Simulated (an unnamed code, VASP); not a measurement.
Two plane-wave programs on TlCl

The input INCAR:

```
PREC = Accurate ; ENCUT = 520
EDIFF = 1E-6 ; ISMEAR = 0
SIGMA = 0.1 ; LREAL = F
LASPH = T ; NELM = 60
ALGO = Normal ; ISIF = 2
LWAVE = F ; LCHARG = F
NBANDS = 17
```

Contents of KPOINTS:

```
regular mesh
0
Gamma
  6 6 6
```

Contents of POSCAR:

```
TlCl
1.0
    0.0000000000      3.2195507644      3.2195507644
    3.2195507644      0.0000000000      3.2195507644
    3.2195507644      3.2195507644      0.0000000000
Tl Cl
1 1
Direct
    0.0000000000      0.0000000000      0.0000000000
    0.5000000000      0.5000000000      0.5000000000
```

Input for the unnamed code:

```yaml
crystal:
  lattice:
    - [0.0, 3.2195507644, 3.2195507644]
    - [3.2195507644, 0.0, 3.2195507644]
    - [3.2195507644, 3.2195507644, 0.0]
  atoms:
    - { symbol: Tl, position: [0.0, 0.0, 0.0] }
    - { symbol: Cl, position: [0.5, 0.5, 0.5] }
basis:
  ecutwfc: 420
kpoints:
  mp_grid: { grid: [6, 6, 6] }
hamiltonian:
  xc: lda
scf:
  occupations: { method: gaussian, width: 0.1 }
output:
  forces: true
  stress: true
  eigenvalues: true
```

The cell comes from a database or a generator and needn't be the stable form of this composition.

Alike in both runs: task single point; functional LDA; k mesh 6 × 6 × 6; occupations gaussian, width 0.1 eV; no spin polarisation.

|  | VASP | unnamed code |
| --- | --- | --- |
| version | VASP 6.6.1 | unnamed code |
| potentials or method | VASP PAW LDA potentials, release 64 (Tl_d, Cl) | scalar-relativistic, plane waves, PAW |
| plane-wave cutoff (eV) | 520 | 420 |
| valence electrons in the cell | 20 | 20 |

```tsv
	VASP	unnamed code	unnamed code less VASP
gap on the k mesh at the Fermi level (eV)	2.14	2.17	+0.024
least direct gap on the mesh (eV)	2.14	2.17	+0.024
pressure (GPa)	-2.5	-2.5	+0.01
```

Caveats: spin-orbit coupling is left out, which as a rule narrows the gap of such compounds by several tenths of an eV. A k mesh can miss the band edges.
